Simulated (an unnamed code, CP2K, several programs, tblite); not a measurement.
Energy against volume for CdGa₂Te₄ (started from an entry of an open crystallographic database), at fixed shape and fractional coordinates, computed by several methods (PBE and r2SCAN, where shown, with plane waves in the unnamed code); the cell shown is that of r2SCAN. With free coordinates or axes held, a curve is too stiff, and on another method's shape its minimum isn't the method's own volume. It is tetragonal, I-4 (No. 82); conventional cell a = 6.220 Å, c = 11.877 Å, 32.82 Å³ an atom. Cd is surrounded by 4 Te at 2.84 Å; Ga is surrounded by 4 Te at 2.65 Å; Ga is surrounded by 4 Te at 2.64 Å; Te is surrounded by 2 Ga at 2.64–2.65 Å and 1 Cd at 2.84 Å. No spin polarisation and no zero-point or thermal motion. Energies count from each curve's lowest point; fits are third-order Birch-Murnaghan.

```
CELL_PARAMETERS angstrom
-3.11009 3.11009 5.93837
3.11009 -3.11009 5.93837
3.11009 3.11009 -5.93837
ATOMIC_POSITIONS crystal
Cd 0.00000 0.00000 0.00000
Ga 0.75000 0.25000 0.50000
Ga 0.50000 0.50000 0.00000
Te 0.39259 0.41064 0.52865
Te 0.58936 0.11800 0.98194
Te 0.88200 0.86394 0.47135
Te 0.13606 0.60741 0.01806
```

Q: r2SCAN, on the shape of its own relaxed cell, gives
```csv
V (Å³/atom),E (meV/atom)
30.853,18.33
31.838,4.31
32.823,0.00
33.807,3.90
34.792,14.73
```
What equilibrium volume and bulk modulus follow?

A: V₀ = 32.82 Å³ an atom and B₀ = 44 GPa.

PBE, on the shape of its own relaxed cell:
```tsv
V (Å³/atom)	E (meV/atom)
31.671	16.28
32.682	3.81
33.693	0.00
34.703	3.49
35.714	13.11
```
V₀ = 33.69 Å³ an atom and B₀ = 38 GPa.

PBE/DZVP (CP2K), on the shape of the cell shown:

| V (Å³/atom) | E (meV/atom) |
| --- | --- |
| 28.884 | 138.09 |
| 30.853 | 48.03 |
| 32.823 | 4.85 |
| 34.792 | 0.00 |
| 36.761 | 17.22 |

The points scatter about a smooth fit, so no fit is quoted.

light PBE (260 eV, its own mesh), on the shape of the cell shown:
```
V (Å³/atom)  E (meV/atom)
     30.197         99.98
     31.510         55.99
     32.823         13.96
     34.136          0.00
     35.448         42.97
     36.761         67.40
```
The points scatter about a smooth fit, as a low cutoff and a light mesh can make them, so no fit is quoted.

GFN2-xTB (tblite), on the shape of the cell shown, as a cluster of 56 atoms at the zone centre:
```
V (Å³/atom)  E (meV/atom)
     28.884        107.46
     30.853         28.91
     32.823          0.00
     34.792          8.11
     36.761         42.34
```
V₀ = 33.31 Å³ an atom and B₀ = 46 GPa.

Wall times, where recorded: PBE single point in the unnamed code (11 runs, 7 atoms), 1.5 to 24 s each on 2 threads; r2SCAN single point in the unnamed code (5 runs, 7 atoms), 42 to 47 s each on 2 threads. They ran on Intel Xeon Platinum 8259CL (Skylake/Cascade Lake). The hosts were shared, so the times are rough. The unnamed code was a development build.
